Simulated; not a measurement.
# SnH₁₀Cl₄O₅: field gradients at two levels of theory

Cell: a computed structure from the Materials Project (it need not be an observed phase).

```xyz
40
Lattice="6.2456 -5.0476 0.0000 6.2456 5.0476 0.0000 -2.0262 0.0000 8.5388" Properties=species:S:1:pos:R:3 pbc="T T T"
Sn    5.7390   -2.4769    2.1347
Sn    4.7259    2.4769    6.4041
H     8.4895    1.3708    2.0443
H     7.4764   -1.3708    6.3137
H     7.0053    1.8736    1.8901
H     7.0133   -0.1175    2.8145
H     6.6313   -0.8736    4.2863
H     5.9922   -1.8736    6.1595
H     6.0002    0.1175    7.0839
H     5.8652    3.7050    2.9044
H     5.6129    3.7050    1.3650
H     7.6444    0.8736    0.0169
H     2.8206   -0.8736    8.5219
H     4.8520   -3.7050    7.1738
H     4.5998   -3.7050    5.6344
H     4.4648   -0.1175    1.4549
H     4.4727    1.8736    2.3793
H     3.8337    0.8736    4.2525
H     3.4517    0.1175    5.7242
H     3.4596   -1.8736    6.6486
H     2.9885    1.3708    2.2250
H     1.9754   -1.3708    6.4944
Cl   10.9488    1.0012    0.6028
Cl    9.9357   -1.0012    4.8722
Cl    7.7817   -2.2976    0.8378
Cl    6.7686    2.2976    5.1072
Cl    3.6963   -2.2976    3.4316
Cl    2.6832    2.2976    7.7010
Cl    0.5293    1.0012    3.6665
Cl   -0.4838   -1.0012    7.9359
O     7.6020    1.0847    1.7370
O     6.5889   -1.0847    6.0064
O     6.4582   -0.8039    3.2993
O     5.7390    3.1105    2.1347
O     5.4451    0.8039    7.5686
O     5.0198   -0.8039    0.9701
O     4.7259   -3.1105    6.4041
O     4.0067    0.8039    5.2395
O     3.8761    1.0847    2.5324
O     2.8630   -1.0847    6.8018
```

Atoms are numbered from 1 in the order listed; like atoms form one site, named after its first atom.

First run. The numbers come from a DFT calculation (PBE, plane waves and PAW, scalar-relativistic, 420 eV cutoff, Γ-centred 3×3×3 k-points, Fermi–Dirac smearing 0.02 eV).

```csv
site,atom,V_zz (10²¹ V/m²),η
Sn,1,-5.06,0.49
H3,3,3.75,0.08
H5,5,2.92,0.11
H6,6,2.69,0.16
H7,7,2.76,0.17
H10,10,3.81,0.11
Cl23,23,19.72,0.07
Cl25,25,19.13,0.11
O31,31,-11.60,0.97
O33,33,-14.95,0.41
O34,34,-14.29,0.75
```

Second run. The same atoms and settings, except that the functional is PBEsol.

(1) Given the first result, estimate the second.

## Answers

(1) 

| site | atom | V_zz | η | change of V_zz |
| --- | --- | --- | --- | --- |
| Sn | 1 | -4.89 | 0.48 | +0.17 |
| H3 | 3 | 3.79 | 0.08 | +0.04 |
| H5 | 5 | 2.96 | 0.11 | +0.04 |
| H6 | 6 | 2.74 | 0.15 | +0.05 |
| H7 | 7 | 2.81 | 0.17 | +0.05 |
| H10 | 10 | 3.86 | 0.11 | +0.05 |
| Cl23 | 23 | 19.60 | 0.06 | -0.12 |
| Cl25 | 25 | 19.02 | 0.12 | -0.11 |
| O31 | 31 | -11.09 | 0.98 | +0.51 |
| O33 | 33 | -14.57 | 0.39 | +0.38 |
| O34 | 34 | -13.80 | 0.75 | +0.49 |

The largest change of V_zz is on O31, from -11.60 to -11.09. In per cent, |V_zz| changes by -4 on Sn, +1 to +2 on H, -1 on Cl, -4 to -3 on O (all sites that start above 0.5).

Without spin–orbit coupling (the program notes it for Sn) the gradients can shift by some per cent, and by up to a factor of two, as the program warns. The lattice is static: at room temperature water may turn and average the couplings of its hydrogen.
For the second run: The largest force is 0.3 eV/Å, so the atoms aren't at the calculated equilibrium and relaxing them would move these values.

Time and hardware: of two timed runs behind this (inputs of 40 atoms), the shorter needed 90 s of wall time and the longer 1.8 min, on one thread of Arm Neoverse V1. Launch command: `dft run input.yaml --threads 1 --pin off --max-ram 2560MiB --backend cpu --events-out ev --progress --plain --runs-dir out`. The hosts were shared with other jobs. The program was a development build.
